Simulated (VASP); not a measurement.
Crystal: TbO2.

```
Tb O
1.0
     0.00000    2.61000    2.61000
     2.61000    0.00000    2.61000
     2.61000    2.61000    0.00000
Tb O
1 2
Direct
  0.00000 0.00000 0.00000
  0.75000 0.75000 0.75000
  0.25000 0.25000 0.25000
```

| Quantity | Value |
| --- | --- |
| Program | VASP 6.6.1 |
| Task | single point |
| Functional | PBEsol |
| Potentials or basis | VASP PAW PBE potentials, release 64 (Tb, O) |
| Cutoff | 520 eV |
| k mesh | 9 × 9 × 9 |
| Occupations | fermi-dirac, width 0.05 eV |
| Spin | collinear spin, ferromagnetic start |
| Starting moments | [6.0, 0.0, 0.0] μB |

On this cell: pressure 5.2 GPa; largest force zero by symmetry; net moment 6.99 μB per cell; site moments Tb +6.18; O +0.30 μB; band gap on the k mesh 0.28 eV, indirect (least direct gap 0.34 eV).

The same run follows on a disturbed copy (atoms moved at random, drawn with an rms of 0.05 Å):

```
Tb O
1.0
     0.00000    2.61000    2.61000
     2.61000    0.00000    2.61000
     2.61000    2.61000    0.00000
Tb O
1 2
Cartesian
  -0.0118 0.0908 -0.0087
  3.9048 3.8995 3.9220
  1.3077 1.2960 1.2927
```

Question: What changes?

Answer: The energy moves by +15.7 meV/atom; pressure 5.2 GPa; largest force 0.889 eV/Å; net moment 6.99 μB per cell; site moments Tb +6.18; O +0.30 μB; band gap on the k mesh 0.30 eV, indirect (least direct gap 0.35 eV).

Forces on the atoms (eV/Å):
```
Tb   0.033 -0.885  0.076
O    0.091  0.490 -0.166
O   -0.123  0.395  0.090
```

Stress tensor (GPa, compression positive):
```
 5.34  0.41 -0.17
 0.41  4.87 -0.41
-0.17 -0.41  5.34
```

Caveats: the magnetic or orbital state may not be the lowest; the PAW data sets were made with another functional, which shifts forces and pressure a little; spin-orbit coupling is left out, which moves the levels of the heavy elements; an odd mesh through Γ misses points on the zone boundary, where band edges often lie; without U or exact exchange the f levels are misplaced, which can shift volumes.

Timing: of two timed runs behind this (PBEsol single point; inputs of 3 atoms), the shorter took 1.8 min of wall time and the longer 32 min, on one MPI rank of Intel Xeon 6975P-C (Granite Rapids). Launch command: `mpirun -np 1 vasp_std > vasp.out`. The hosts were shared with other jobs, which can slow a run.
